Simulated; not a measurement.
I:

```
I
1.0
     0.00000    2.36560    3.90984
     2.19225    0.00000    3.90984
     2.19225    2.36560    0.00000
I
1
Direct
  0.00000 0.00000 0.00000
```

- Program: an electronic-structure code
- Task: relaxation of cell and atoms
- Functional: PBE
- Potentials or basis: all-electron LAPW, scalar-relativistic
- Basis error allowed: 0.001 eV/atom
- k mesh: 9 × 9 × 9
- Occupations: fermi-dirac, width 0.05 eV
- Spin: no spin polarisation

At the start: volume 40.55 Å³/atom.

Problem. Where does the relaxation end?

Solution. Over 9 steps the energy falls by 12.3 meV/atom and the volume is 48.37 Å³/atom (+19.3 %); space group Fmmm (No. 69, to 0.05 Å).

Step by step:
```tsv
step	energy change (eV)	largest force (eV/Å)	volume (Å³)
1	0.0000	0.0000	40.55
2	-0.0034	0.0000	41.47
3	-0.0089	0.0000	43.67
4	-0.0111	0.0000	45.34
5	-0.0120	0.0000	46.87
6	-0.0123	0.0000	47.87
7	-0.0123	0.0000	48.26
8	-0.0123	0.0000	48.37
9	-0.0123	0.0000	48.37
```

Final structure:
```
I
1.0
     0.00000    2.30307    4.61456
     2.27544    0.00000    4.61456
     2.27544    2.30307    0.00000
I
1
Direct
  0.00000 0.00000 0.00000
```

Caveat: the volume moved by over 15 %; an odd number of electrons without spin polarisation forces a metal; a magnetic or distorted state may lie lower.

Timing: the PBE cell relaxation behind this needed 44 s (wall time) on one thread of AMD EPYC 7R43 (Zen 3), with a peak memory of 0.37 GiB. The command was `dft run input.yaml --threads 1 --pin off --max-ram 3072MiB --backend cpu --events-out ev --progress --plain --runs-dir out`. The host was shared, and the program was a development build.
